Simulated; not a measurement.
**LiAlO2 (R-3m): equation of state with a fit in Python**

Where is the equilibrium volume of LiAlO2 (R-3m), and how stiff is it? The task is an equation of state with a fit, for LiAlO2 (R-3m).

All numbers are computed with an electronic-structure code, driven from Python. Level of theory: DFT PBE, plane waves, PAW.

### 1 The structure

Symmetry: R-3m, No. 166, trigonal system. Conventional cell: a = 2.800 Å, b = 2.800 Å, c = 14.216 Å, α = 90.00°, β = 90.00°, γ = 120.00°. Around Li (site symmetry -3m) lie 6 O at 2.11 Å. Al (site symmetry -3m) has 6 O at 1.90 Å as nearest neighbours. Around O (site symmetry 3m) lie 3 Al at 1.90 Å and 3 Li at 2.11 Å.

No structure file is read: the coordinates are typed or built in the script.

### 2 The code

File eos.py:

```python
# -*- coding: utf-8 -*-
"""Equation of state of LiAlO2."""

from dataclasses import dataclass

import dft as az
from ase.eos import EquationOfState
from ase.units import GPa
import numpy as np


@dataclass
class Settings:
    occupations: str = "fixed"
    scf_tol: float = 1e-08
    cutoff_ev: int = 500
    kmesh: tuple[int, ...] = (7, 7, 7)


settings = Settings()

vectors0 = np.array([
    [1.40015, 0.80837698, 4.73866667],
    [-1.40015, 0.80837698, 4.73866667],
    [0.0, -1.61675396, 4.73866667],
])
sites = [
    ("Li", [0.0, 0.0, 0.0]),
    ("Al", [0.5, 0.5, 0.5]),
    ("O", [0.2375, 0.2375, 0.2375]),
    ("O", [0.7625, 0.7625, 0.7625]),
]


def build(cell):
    crystal = az.Crystal(lattice=az.Lattice.of(cell))
    for symbol, position in sites:
        crystal = crystal.atom(symbol, position)
    return crystal

# uniform scaling of the cell
volumes, energies, pressures = [], [], []
for scale in np.linspace(0.95, 1.07, 5):
    cell = vectors0 * scale ** (1 / 3)
    calculation = (
        build(cell).calculation()
        .functional(az.Functional.PBE)
        .occupations(settings.occupations)
        .scf(tolerance=settings.scf_tol)
        .basis(settings.cutoff_ev)
        .kpoints(*settings.kmesh)
        .stress()
    )
    r = calculation.run(threads=1, backend="cpu").report
    volumes.append(abs(np.linalg.det(cell)) / len(sites))
    energies.append(r["free_energy_ev"] / len(sites))
    pressures.append(np.trace(r["stress_gpa"]) / 3)
    print(f"V = {volumes[-1]:8.4f} A^3/atom  F = {energies[-1]:.5f} eV/atom  P = {pressures[-1]:8.3f} GPa")

eos = EquationOfState(volumes, energies, eos="birchmurnaghan")
v0, e0, bulk = eos.fit()
print(f"V0 = {v0:.4f} A^3/atom, E0 = {e0:.5f} eV/atom, B = {bulk / GPa:.1f} GPa")
```

### 3 The input behind the calls

The engine receives this input (first run):

```yaml
crystal:
  lattice:
    - [1.3764140586240556, 0.7946730278470572, 4.658334766790157]
    - [-1.3764140586240556, 0.7946730278470572, 4.658334766790157]
    - [0.0, -1.5893460556941144, 4.658334766790157]
  atoms:
    - { symbol: Li, position: [0.0, 0.0, 0.0] }
    - { symbol: Al, position: [0.5, 0.5, 0.5] }
    - { symbol: O, position: [0.2375, 0.2375, 0.2375] }
    - { symbol: O, position: [0.7625, 0.7625, 0.7625] }
basis:
  ecutwfc: 500.0
kpoints:
  mp_grid:
    grid: [7, 7, 7]
hamiltonian:
  xc: pbe
scf:
  convergence:
    dr2_threshold: 1.0e-08
  occupations:
    method: fixed
output:
  stress: true
```

### 4 Running it

On the command line:

```sh
python eos.py
```

Output:

```text
DeckWarning: output.stress: scf.convergence.dr2_threshold = 1e-8 eV is looser than the 4e-10 eV advised for a printed stress (1e-10 eV for each atom of the cell: 4). What an SCF threshold leaves in a stress goes as its square root, and in the free energy as the threshold itself, and one threshold admits the most on a [...]
V =   7.6429 A^3/atom  F = -470.70034 eV/atom  P =   17.745 GPa
V =   7.8843 A^3/atom  F = -470.72153 eV/atom  P =   10.559 GPa
V =   8.1256 A^3/atom  F = -470.73264 eV/atom  P =    4.351 GPa
V =   8.3670 A^3/atom  F = -470.73505 eV/atom  P =   -1.019 GPa
V =   8.6083 A^3/atom  F = -470.72994 eV/atom  P =   -5.664 GPa
V0 = 8.3184 A^3/atom, E0 = -470.73521 eV/atom, B = 177.0 GPa
```

(Warnings from the package without file and line, shortened.)

Run time: 4.4 s. Hardware: 1 thread of Intel Xeon 6975P-C (Granite Rapids), shared host; peak memory 0.4 GiB.

### 5 Inputs of later runs

The engine's inputs for some of the other runs:

Run 3, against run 1:

```diff
@@ -3,3 +3,3 @@
-    - [1.3764140586240556, 0.7946730278470572, 4.658334766790157]
-    - [-1.3764140586240556, 0.7946730278470572, 4.658334766790157]
-    - [0.0, -1.5893460556941144, 4.658334766790157]
+    - [1.4048016953014562, 0.8110626375364578, 4.754409864289188]
+    - [-1.4048016953014562, 0.8110626375364578, 4.754409864289188]
+    - [0.0, -1.6221252750729156, 4.754409864289188]
```

Run 4, against run 1:

```diff
@@ -3,3 +3,3 @@
-    - [1.3764140586240556, 0.7946730278470572, 4.658334766790157]
-    - [-1.3764140586240556, 0.7946730278470572, 4.658334766790157]
-    - [0.0, -1.5893460556941144, 4.658334766790157]
+    - [1.418575139258821, 0.8190147391187553, 4.801024698279744]
+    - [-1.418575139258821, 0.8190147391187553, 4.801024698279744]
+    - [0.0, -1.6380294782375107, 4.801024698279744]
```

Run 5, against run 1:

```diff
@@ -3,3 +3,3 @@
-    - [1.3764140586240556, 0.7946730278470572, 4.658334766790157]
-    - [-1.3764140586240556, 0.7946730278470572, 4.658334766790157]
-    - [0.0, -1.5893460556941144, 4.658334766790157]
+    - [1.4320861918458057, 0.8268153489726193, 4.8467514951019135]
+    - [-1.4320861918458057, 0.8268153489726193, 4.8467514951019135]
+    - [0.0, -1.6536306979452386, 4.8467514951019135]
```

Lines on the test bed's own set-up are left out of the output.

A comment line of the script is reworded here; the code is as run.

### 6 What each run gave

From the records of these 5 runs:

```
run  volume (Å³/atom)  energy from run 4 (meV/atom)  pressure (GPa)  gap on the mesh (eV)  SCF cycles  CPU time (s)
  1             7.643                         34.71           17.74                  7.18           6          0.67
  2             7.884                         13.53           10.56                  6.79           6          0.75
  3             8.126                          2.41            4.35                  6.42           6          0.71
  4             8.367                          0.00           -1.02                  6.08           6          0.62
  5             8.608                          5.12           -5.66                  5.76           6          0.72
```

### 7 Outcome

| quantity | value |
| --- | --- |
| runs compared | 5 |
| range of energy | 34.71 meV/atom |
| lowest point, volume (Å³/atom) | 8.367 |
| equilibrium volume (fit) | 8.32 Å³/atom |
| bulk modulus (fit) | 177 GPa |

What this shows: A third-order Birch-Murnaghan fit through the 5 points has its minimum at 8.32 Å³ an atom, 3.4 % above the typed cell, with a bulk modulus of 177 GPa and dB/dP = 4.0. From that minimum the energy rises by 34.9 meV an atom on the compressed side and 5.3 meV on the expanded side. Notes:
- Shape and fractional positions are held along the curve, so the bulk modulus is an upper value where they are free to relax.
- Pressure is positive in compression.
